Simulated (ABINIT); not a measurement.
The system is CSO.

```
CELL_PARAMETERS angstrom
3.29399 1.90179 2.02352
-3.29399 1.90179 2.02352
0.00000 -3.80357 2.02352
ATOMIC_POSITIONS crystal
S 0.54100 0.54100 0.54100
O 0.99149 0.99149 0.99149
C 0.79770 0.79770 0.79770
```

The cell comes from a database or a generator and needn't be the stable form of this composition.

Base run:

```yaml
Program: ABINIT 10.8.3 (patched build)
Functional: TB-mBJ
Potentials_or_basis: JTH PAW LDA v2.0
Cutoff: 762 eV
k_mesh: 7 × 7 × 7
Occupations: fermi-dirac, width 0.05 eV
Spin: no spin polarisation
```

Its results: band gap on the k mesh 5.81 eV, indirect (least direct gap 5.87 eV).

Question: The run is repeated on the same cell with these changes: functional from TB-mBJ to r2SCAN; potentials or basis from JTH PAW LDA v2.0 to JTH PAW PBE v2.0. What comes out?

Answer: Band gap on the k mesh 5.29 eV, indirect (least direct gap 5.43 eV).

Caveats: the atomic spheres overlap; the constant c of TB-mBJ comes from the pseudo density here, which moves gaps by up to 0.3 eV between sets of potentials (some runs).

Wall time of the runs with 3 atoms in the input: r2SCAN band structure, 2.5 min; TB-mBJ band structure, 5.3 min. They ran on 4 MPI ranks of Intel Xeon Platinum 8488C (Sapphire Rapids). The times give a sense of scale, and aren't a controlled comparison. The hosts were shared with other jobs, which can slow a run.
